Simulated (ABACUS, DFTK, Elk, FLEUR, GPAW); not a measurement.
# Ag: energy against volume and a worked fit

```yaml
crystal:
  lattice:
    - [0.00000, 2.04275, 2.04275]
    - [2.04275, 0.00000, 2.04275]
    - [2.04275, 2.04275, 0.00000]
  atoms:
    - { symbol: Ag, position: [0.00000, 0.00000, 0.00000] }
```

The cell was scaled at fixed shape and fractions and run with GPAW, PAW data sets generated for this functional, cutoff 600 eV; PBEsol, k mesh 11 × 11 × 11 on the cell of 1 atom, fermi-dirac occupations of 0.05 eV, no spin polarisation, no spin-orbit coupling. Energies are those that the program minimises, any entropy of the smearing included. For a metal such a mesh isn't converged to the digits shown.

```csv
V (Å³/atom),energy over the lowest row (meV/atom)
16.0252,8.26
16.3662,1.29
16.7071,0.00
17.0481,3.78
17.3890,?
17.7300,23.91
18.0710,39.13
```

Question: Fit the third-order Birch-Murnaghan form, give V0, B0 and B′, and predict the energy left open.

Answer: With y = (V0/V)^(2/3), E = E0 + (9 V0 B0/16) [(y - 1)³ B′ + (y - 1)² (6 - 4y)]. Least squares through the rows shown give V0 = 16.6149 Å³/atom, E0 = -0.17 meV, B0 = 119.2 GPa (1 eV/Å³ = 160.218 GPa) and B′ = 5.72, with a largest miss of 0.03 meV. At V = 17.3890 the form with these constants gives 11.94 meV; the run gave 11.95 meV an atom. Other set-ups at this level, from all their volumes (Å³/atom, GPa): ABACUS, PseudoDojo NC SR 0.4.1 PBEsol standard, plane waves: V0 16.612, B0 120.7; DFTK, PseudoDojo SR PBEsol 0.4.1 standard (PBEsol): V0 16.610, B0 120.8; Elk, all-electron APW+lo, large basis: V0 16.596, B0 120.2; FLEUR, all-electron, FLAPW: V0 16.604, B0 120.6. Measured volume: 17.05 Å³/atom at 293.15 K (a printed reference work), so the fit lies -2.6 % from it. The runs are for a static lattice.

Wall times, where recorded: PBEsol equation of state in GPAW, 72 s on one thread. Each time covers all that its run computed. The hosts were shared, so the times are rough.
